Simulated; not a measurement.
The system is NaNiO2.

```
CELL_PARAMETERS angstrom
1.47259 0.85020 5.17285
-1.47259 0.85020 5.17285
0.00000 -1.70040 5.17285
ATOMIC_POSITIONS crystal
Ni 0.00000 0.00000 0.00000
Na 0.50000 0.50000 0.50000
O 0.73103 0.73103 0.73103
O 0.26897 0.26897 0.26897
```

Measurements of this composition are mostly on another form, of space group No. 12.

- Program: an electronic-structure code
- Task: single point
- Functional: PBEsol
- Potentials or basis: built-in PAW
- Cutoff: 420 eV (not typed: the program's choice for these potentials)
- k mesh: 10 × 10 × 10
- Occupations: fermi-dirac, width 0.05 eV
- Spin: collinear spin, ferromagnetic start
- Starting moments: [1.0, 0.0, 0.0, 0.0] μB

On this cell: pressure -1.2 GPa; largest force 0.315 eV/Å; net moment 1.00 μB per cell; site moments Ni +0.74; Na +0.01; O +0.10 μB; band gap on the k mesh none (metal or under the smearing width).

The same run follows on a disturbed copy (atoms moved at random, drawn with an rms of 0.05 Å):

```
Ni Na O
1.0
     1.47259    0.85020    5.17285
    -1.47259    0.85020    5.17285
     0.00000   -1.70040    5.17285
Ni Na O
1 1 2
Direct
  0.99053 0.98868 0.02873
  0.51330 0.51951 0.46957
  0.73928 0.74682 0.71417
  0.26218 0.28071 0.26000
```

Question: What changes?

Answer: The energy (extrapolated to zero smearing) moves by +30.7 meV/atom; pressure -1.5 GPa; largest force 1.640 eV/Å; net moment 1.00 μB per cell; site moments Ni +0.73; Na +0.01; O +0.10 μB; band gap on the k mesh none (metal or under the smearing width).

Forces on the atoms (eV/Å):
```
Ni  -0.286  1.476 -0.654
Na  -0.032 -0.138  0.076
O    0.127 -0.842 -0.354
O    0.191 -0.496  0.932
```

Stress tensor (GPa, compression positive):
```
-1.06  0.47  0.05
 0.47 -1.15 -0.75
 0.05 -0.75 -2.32
```

Caveats: a cell with one magnetic atom can't hold antiferromagnetic order, which such compounds often take; semilocal functionals often make such compounds metallic where correlation or magnetic order opens a gap, which also shifts bond lengths; the PAW data sets come from PBE, with cores solved anew for the run's functional, which leaves a small shift of forces and pressure.

Of two timed runs behind this (PBEsol single point; inputs of 4 atoms), the shorter needed 4.3 s of wall time and the longer 39 s, on 2 threads of Intel Xeon 6975P-C (Granite Rapids). Launch command: `dft run input.yaml --threads 2 --pin off --max-ram 5632MiB --backend cpu --events-out ev --progress --plain --runs-dir out`. The hosts were shared, and the program was a development build.
